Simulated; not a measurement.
Ti3Hg: levels along high-symmetry lines

```xyz
4
Lattice="4.1399 0.0000 0.0000 0.0000 4.1399 0.0000 0.0000 0.0000 4.1399" Properties=species:S:1:pos:R:3 pbc="T T T"
Ti    2.0700    0.0000    2.0700
Ti    0.0000    2.0700    2.0700
Ti    2.0700    2.0700    0.0000
Hg    0.0000    0.0000    0.0000
```

Atom numbers follow the list: Ti1, Ti2, Ti3, Hg4.

The cell is the one relaxed in the Materials Project (mp-2560), not relaxed further here; entries there can be hypothetical.

No spin–orbit coupling, which matters for the heavy atoms here.

All numbers below come from DFT, PBEsol, all-electron LAPW, scalar-relativistic.

Settings: a Γ-centred 9×9×9 k mesh, Fermi–Dirac smearing of 0.03 eV, basis error target 1 meV/atom, no spin polarisation.

Points in fractions of the reciprocal vectors of this cell: Γ (0, 0, 0), X (0, 0.5, 0), M (0.5, 0.5, 0), R (0.5, 0.5, 0.5). The path joins them by straight lines in the order Γ–X–M–Γ–R–X–R–M; legs that retrace an earlier one aren't tabulated. Energies are in eV from the Fermi level.

Q: Is there a gap?

A: none: bands cross the Fermi level, a metal.

Q: List the levels between -20 and 1.5 eV at the symmetry points.

A: 
Γ: -8.05, -7.73 (×2), -7.46 (×3), -2.90, -0.60 (×3), -0.38 (×2)
X: -7.55, -7.52, -7.40, -7.33 (×2), -6.01, -4.30, -1.68, -0.93 (×2), -0.61, 0.60, 0.72 (×2), 0.90
M: -7.59, -7.40, -7.33 (×2), -7.02, -5.33, -2.89 (×2), -1.22, -1.06, -0.37, -0.17 (×2), 0.96 (×2), 1.50
R: -7.65 (×3), -7.09 (×2), -5.53, -1.20 (×3), -0.64 (×3), 0.63 (×3), 0.66

The run behind this (4 atoms in its input) needed 29 s of wall time on one thread of Intel Xeon 6975P-C (Granite Rapids). Command: `dft run input.yaml --threads 1 --pin off --max-ram 4096MiB --backend cpu --events-out ev --progress --plain --runs-dir out`. The host was shared with other jobs. The program was a development build.
